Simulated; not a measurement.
# Ac (Fm-3m): a run that goes wrong, beside a sound one

Two runs on Ac: the first has a flaw, the second is sound.

Everything below comes from runs of the program. Logs are shortened: lines on timing, memory, paths and dates and some standing lists are left out, and cuts for length are marked.

### Step 1. Starting point

The structure is cubic, space group Fm-3m (No. 225). The conventional cell has a = 5.311 Å, b = 5.311 Å, c = 5.311 Å, α = 90.00°, β = 90.00°, γ = 90.00°. Ac (site symmetry m-3m) is surrounded by 12 Ac at 3.76 Å.

### Step 2. A run with an altered input

The input, input.yaml:

```yaml
crystal:
  lattice:
    - [0.0, 2.6555, 2.6555]
    - [2.6555, 0.0, 2.6555]
    - [2.6555, 2.6555, 0.0]
  atoms:
    - { symbol: Ac, position: [0.0, 0.0, 0.0] }
hamiltonian:
  xc: pbesol
  pseudopotentials: { kind: paw }
kpoints:
  mp_grid: { grid: [0, 9, 9] }
  band_path:
    path:
      - [[0.0, 0.0, 0.0], [0.5, 0.0, 0.5], [0.5, 0.25, 0.75], [0.375, 0.375, 0.75], [0.0, 0.0, 0.0], [0.5, 0.5, 0.5], [0.625, 0.25, 0.625], [0.5, 0.25, 0.75], [0.5, 0.5, 0.5], [0.375, 0.375, 0.75]]
      - [[0.625, 0.25, 0.625], [0.5, 0.0, 0.5]]
    npoints: 14
scf:
  occupations: { method: fermi_dirac, width: 0.05 }
  n_extra_bands: 6
  max_iter: 100
output:
  forces: true
  stress: true
  eigenvalues: true
  fatbands: false
```

Potentials or basis: built-in PAW.

Command:

```
$ dft run input.yaml --threads 2 --pin off --max-ram 5632MiB --backend cpu --events-out ev --progress --plain --runs-dir out
```

The program printed:

```text
Error: invalid value for `kpoints.mp_grid.grid`: each dimension must be in 1..=255
```

Run time: 0.31 s. Hardware: 2 threads of Arm Neoverse V1, shared host; peak memory 0.063 GiB.

The program refused the input. The fault, put in on purpose: a mesh with a zero or a mesh and a spacing (kpoints.mp_grid.grid = [0, 9, 9]).

### Step 3. Band structure, PBEsol

Edit input.yaml of step 2 so:

```diff
@@ -11,3 +11,3 @@
 kpoints:
-  mp_grid: { grid: [0, 9, 9] }
+  mp_grid: { grid: [9, 9, 9] }
   band_path:
@@ -20,3 +20,2 @@
   n_extra_bands: 6
-  max_iter: 100
 output:
@@ -25,2 +24,2 @@
   eigenvalues: true
-  fatbands: false
+  fatbands: true
```

Potentials or basis: built-in PAW earlier set.

Command:

```
$ dft run input.yaml --threads 2 --pin off --max-ram 5632MiB --backend cpu --events-out ev --progress --plain --runs-dir out
```

Wall time 4.9 s (2 threads of Arm Neoverse V1, shared host); peak memory 0.38 GiB.

The run converged. Its results:

```
Free energy            : -15858.3290 eV
Pressure               : 3.8 GPa
Band gap on the k mesh : none (metal or under the smearing width)
```

Levels at the corners of the path, in eV from the Fermi level:
```
point  band 8  band 9  band 10  band 11  band 12  band 13
    Γ  -14.05  -14.05    -4.31     1.68     1.68     1.68
    X  -14.84  -14.84    -2.53    -1.74     3.99     4.42
    W  -15.51  -14.91    -0.90     0.69     0.69     1.68
    K  -15.37  -14.68    -1.75    -0.22     2.39     3.38
    Γ  -14.05  -14.05    -4.31     1.68     1.68     1.68
    L  -14.33  -14.33    -2.40     1.38     1.38     2.24
    U  -15.37  -14.68    -1.75    -0.22     2.39     3.38
    W  -15.51  -14.91    -0.90     0.69     0.69     1.68
    L  -14.33  -14.33    -2.40     1.38     1.38     2.24
    K  -15.37  -14.68    -1.75    -0.22     2.39     3.38
    U  -15.37  -14.68    -1.75    -0.22     2.39     3.38
    X  -14.84  -14.84    -2.53    -1.74     3.99     4.42
```

Caveat: spin-orbit coupling is left out, which moves the levels of the heavy elements; the PAW data sets come from PBE, with cores solved anew for the run's functional, which leaves a small shift of forces and pressure.
